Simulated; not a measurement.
Runs of the program on CuO (Tenorite). Symmetry: Cc, No. 9, monoclinic system. Conventional cell: a = 4.689 Å, b = 3.427 Å, c = 5.132 Å, α = 90.00°, β = 99.65°, γ = 90.00°. Around Cu (site symmetry 1) lie 4 O at 1.91 to 2.02 Å. O (site symmetry 1) has 4 Cu at 1.91 to 2.02 Å as nearest neighbours.

```tsv
task	level	potentials or basis	k mesh	cutoff (eV)	smearing	basis error allowed	mesh quality	gap on the mesh (eV)	pressure (GPa)	V0 of scaled cells (Å³/atom)	B0 (GPa)	largest force (eV/Å)
single point	PBEsol	all-electron LAPW, scalar-relativistic	6 × 6 × 3	426	fermi-dirac 0.03 eV	0.002 eV/atom	coarse	none	-2.7	-	-	0.72
equation of state	LDA	all-electron LAPW, scalar-relativistic	10 × 10 × 5	-	fermi-dirac 0.05 eV	0.002 eV/atom	not flagged	-	-	(b)	(a)	-
equation of state	r2SCAN	all-electron LAPW, scalar-relativistic	10 × 10 × 5	-	fermi-dirac 0.05 eV	0.002 eV/atom	not flagged	-	-	10.09	187	-
phonons	PBEsol	all-electron LAPW, scalar-relativistic	10 × 10 × 5	455	fermi-dirac 0.05 eV	0.002 eV/atom	not flagged	none	-	-	-	0.76
equation of state	PBEsol	all-electron LAPW, scalar-relativistic	10 × 10 × 5	-	fermi-dirac 0.05 eV	0.002 eV/atom	not flagged	-	-	10.01	185	-
density of states	PBEsol	all-electron PAW datasets made for the crystal	10 × 10 × 5	520	fermi-dirac 0.05 eV	-	not flagged	none	-2.7	-	-	0.76
```

Alike in all rows: no spin polarisation; cell as given.

Problem. Fill in the values left out.

Solution. (a) 207; (b) 9.65.

Caveats: some runs use coarse meshes; the run has no spin polarisation; semilocal functionals often make such compounds metallic where correlation or magnetic order opens a gap, which also shifts bond lengths (some runs); the cell was scaled at fixed shape and fractional positions, which overstates the stiffness of a crystal with free parameters, most of all of layers and chains (some runs); the k mesh is thin for a metal, which can move the energy by tens of meV per atom (some runs); a metal's response needs a denser mesh (some runs); the program warned that the printed levels may be off, so bands, gaps and densities of states are rough (some runs).

A k mesh can miss the band edges.

A gap of «none» marks a metal or a gap under the smearing width.

Not every run made on this cell is shown here.

Cost: 6 timed runs behind this took 16 s to 24 min of wall time each (median 12 min), on 2 threads of AMD EPYC 7R43 (Zen 3). For example: PBEsol single point (4 atoms), 16 s; LDA equation of state (4 atoms), 11 min; PBEsol equation of state (4 atoms), 13 min; r2SCAN equation of state (4 atoms), 14 min; PBEsol phonon run, 24 min. Launch command of the longest: `dft run input.yaml --threads 2 --pin off --max-ram 8192MiB --backend cpu --events-out ev --progress --plain --runs-dir out`. This isn't a like-for-like benchmark. The hosts were shared, so the times are rough. The program was a development build.
